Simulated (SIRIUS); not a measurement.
CuPd (Skaergaardite) under changes of volume

One of the cells (13.605 Å³/atom); the others are scaled copies at fixed shape and fractional positions:

```
CELL_PARAMETERS angstrom
3.00779 0.00000 0.00000
0.00000 3.00779 0.00000
0.00000 0.00000 3.00779
ATOMIC_POSITIONS crystal
Pd 0.50000 0.50000 0.50000
Cu 0.00000 0.00000 0.00000
```

| Property | Result |
| --- | --- |
| Program | SIRIUS 7.12.0 |
| Functional | PBEsol |
| Potentials or basis | PseudoDojo 0.4.1 PBEsol standard (scalar relativistic) |
| Cutoff | 1254 eV |
| Density cutoff | 5016 eV |
| k mesh | 9 × 9 × 9 |
| Occupations | fermi-dirac, width 0.05 eV |
| Spin | no spin polarisation |

| volume (Å³/atom) | energy over the lowest point (meV/atom) | pressure (GPa) |
| --- | --- | --- |
| 12.538 | 9.10 | 7.1 |
| 12.805 | ? | ? |
| 13.072 | 0.00 | -1.3 |
| 13.605 | 15.62 | -7.8 |
| 13.872 | 30.87 | -10.5 |
| 14.139 | 50.26 | -12.8 |

**Question.** What does the run at 12.805 Å³/atom give?

**Answer.** Energy over the lowest point 1.05 meV/atom; pressure 2.6 GPa.

Worked out: A Birch-Murnaghan fit of order 3 (a polynomial in V^(-2/3)) to the other rows has its minimum at 12.98 Å³/atom with B0 = V·E''(V) = 188 GPa and B' = 5.4. It gives 1.03 meV/atom at 12.805 Å³/atom, against the run's 1.05, and -dE/dV = 2.6 GPa, against 2.6.

Energies are extrapolated to zero smearing.

Caveats: this set's palladium file may shift the pressure by some GPa.

Run times: 6 timed runs behind this (PBEsol single point; inputs of 2 atoms) needed 24 to 31 s of wall time each (median 29 s), on one thread of Intel Xeon 6975P-C (Granite Rapids). The hosts were shared with other jobs.
